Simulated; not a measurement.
SiO$_{2}$: random displacements

These are results of an electronic-structure code, DFT PBEsol, scalar-relativistic, plane waves, PAW, not measurements. Settings: plane waves to 420 eV, k-mesh 8×8×8 (Γ-centred), Gaussian smearing 0.05 eV. No spin polarisation. Energies are free energies at this smearing, counted from the undisturbed cell; pressure is positive in compression.

Zero of the scan (as given, not relaxed at this level; this form isn't the usual structure):

```yaml
crystal:
  lattice:
    - [-2.37405, 2.37405, 3.74400]
    - [2.37405, -2.37405, 3.74400]
    - [2.37405, 2.37405, -3.74400]
  atoms:
    - { symbol: Si, position: [0.00000, 0.00000, 0.00000] }
    - { symbol: Si, position: [0.75000, 0.25000, 0.50000] }
    - { symbol: O, position: [0.99838, 0.62500, 0.87338] }
    - { symbol: O, position: [0.37500, 0.24838, 0.37338] }
    - { symbol: O, position: [0.75162, 0.12500, 0.12662] }
    - { symbol: O, position: [0.87500, 0.00162, 0.62662] }
```

The atoms are displaced (Å, in the unstrained cell):

```csv
atom,ux,uy,uz
Si1,-0.017,-0.008,-0.021
Si2,0.009,0.060,-0.017
O3,0.018,-0.019,-0.033
O4,-0.031,-0.043,-0.015
O5,0.017,0.002,0.059
O6,0.004,0.008,0.027
```

Strain (Voigt, engineering shear): (0.0045, -0.0049, -0.0078, -0.0108, -0.0136, -0.0094).

Task: What are the energy change, the stress and the forces?

Result: ΔE = 47.4 meV/atom; stress (xx, yy, zz, yz, xz, xy; compression positive) (4.93, 6.19, 3.81, 0.47, 8.41, 0.20) GPa; gap on the mesh 5.89 eV.
```
atom Fx (eV/Å) Fy Fz
 Si1       0.42  -0.92  -0.05
 Si2      -1.17  -3.76   0.59
  O3       0.43   0.67   0.32
  O4       0.06   2.59   1.76
  O5       1.09   0.28  -1.33
  O6      -0.84   1.14  -1.29
```

Cost: 1 run of about 0.77 core-minutes, on Arm Neoverse V2 (shared hosts).